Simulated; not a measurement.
The cell is a 10-atom cell of Ga2O3 from a published structure; cell and atoms were relaxed with r2SCAN. The symmetry is C2/m (No. 12, monoclinic); a = 12.255 Å, b = 3.039 Å, c = 5.808 Å, β = 103.8° in the conventional setting, 10.50 Å³ an atom. Around Ga lie 4 O at 1.83–1.87 Å; around Ga lie 6 O at 1.94–2.08 Å; around O lie 3 Ga at 1.83–1.94 Å; around O lie 4 Ga at 1.87–2.08 Å; around O lie 3 Ga at 1.84–1.94 Å.

```cif
data_structure
_symmetry_space_group_name_H-M 'C2/m'
_symmetry_Int_Tables_number 12
_cell_length_a 12.2546
_cell_length_b 3.0391
_cell_length_c 5.8084
_cell_angle_alpha 90.000
_cell_angle_beta 103.807
_cell_angle_gamma 90.000
_cell_volume 210.07
loop_
_atom_site_label
_atom_site_type_symbol
_atom_site_symmetry_multiplicity
_atom_site_Wyckoff_symbol
_atom_site_fract_x
_atom_site_fract_y
_atom_site_fract_z
_atom_site_occupancy
Ga1 Ga 4 i 0.09051 0.00000 0.79477 1
Ga2 Ga 4 i 0.15874 0.50000 0.31444 1
O1 O 4 i 0.16421 0.00000 0.10913 1
O2 O 4 i 0.17335 0.00000 0.56354 1
O3 O 4 i 0.49630 0.00000 0.25625 1
```

The questions ask for values computed with an electronic-structure code on this geometry. Non-magnetic calculation; the starting structure is a published one, and the numbers are computed.

Given (8×8×4 mesh): The LDA gap is indirect, 2.26 eV (k = (0.448, -0.458, -1/2) to Γ), below the direct gap of 2.29 eV at Γ.

Q: What does HSE06 give for the gap (6×6×4 mesh)?

A: HSE06 gives an indirect gap of 4.18 eV, from k = (0.448, -0.458, -1/2) to Γ; the least direct gap is 4.20 eV at Γ. Least and direct gap differ so little that the kind isn't settled. The gap differs by +1.92 eV from LDA's.

Q: How does the gap change from LDA to DDH-PBE0 (6×6×4)?

A: DDH-PBE0 gives an indirect gap of 4.84 eV, from k = (0.448, -0.458, -1/2) to Γ; the least direct gap is 4.85 eV at Γ. Least and direct gap differ so little that the kind isn't settled. The share of exact exchange is 0.245. The gap differs by +2.58 eV from LDA's.

Q: Order these levels by the gap that they give, smallest first.
A. DDH-PBE0
B. PBE
C. PBE0
D. r2SCAN
E. HSE06
F. LDA
G. Hartree-Fock

A: F (2.26 eV), B (2.37 eV), D (3.02 eV), E (4.18 eV), A (4.84 eV), C (4.90 eV), G (13.37 eV).

Q: Roughly how does the cost of the PBE0 run (6×6×4) compare with r2SCAN's (8×8×4)?

A: About 16 times as much (22 core-minutes against 80 core-seconds, on 4 threads of Arm Neoverse V1 (shared host)).

Q: How do the levels compare, in gap and in cost?

A: r2SCAN covers 36 % of the step from PBE to HSE06, while HSE06 needs about 17 times r2SCAN's cost (on a coarser mesh). Direct and least gap lie within 0.04 eV at some levels, so the kind of gap isn't settled.

Q: How do these values compare with experiment?

A:
Calculation and measurement side by side:
- Gap, measured 4.85 eV, the middle of 3 reports from 4.6 to 4.85 eV: LDA 2.26 (-2.59), HSE06 4.18 (-0.67), DDH-PBE0 4.84 (-0.01), PBE 2.37 (-2.48), r2SCAN 3.02 (-1.83), PBE0 4.90 (+0.05), Hartree-Fock 13.37 (+8.52), PBE+SOC 2.37 (-2.48) eV. Source: 4.85 eV (band gap, quoted experimental value; Literature value quoted in passing in the DFT section; measurement method, temperature and polarization not given; quoted in “Contactless doping characterization of Ga2O3 using acceptor Cd probes”, 2022, pmc:9418202).
- An end of the range of reports. Source: 4.6 eV (optical gap, direct-transition analysis, x = 0.0; 300 K; diffuse reflectance, Tauc plot; powder; Direct-transition Tauc analysis of powder; fundamental gap is indirect, about 0.04 eV lower; authors note value slightly below literature 4.69–4.8 eV; “Photoelectric Studies as the Key to Understanding the Nonradiative Processes in Chromium Activated NIR Materials”, 2024, pmc:11328124).
Measured gaps include zero-point and thermal shifts, optical ones also the exciton binding, and spin-orbit coupling, which only the levels marked +SOC hold. Reports marked as nanostructured, strained, doped, implanted or mixed samples, and transport gaps, were set aside.

Where an edge lies off the special points, it is a point of the mesh or the k point where a search put PBE's edge or least direct gap, reused for the other functionals, whose own edges may lie a little apart; PBE's own value is read along its path and can be a few hundredths of an eV high.

Coordinates of k points refer to the reciprocal vectors of the primitive cell of the runs.

The meshes of the hybrids are coarse, so their gaps aren't converged to the digits shown.
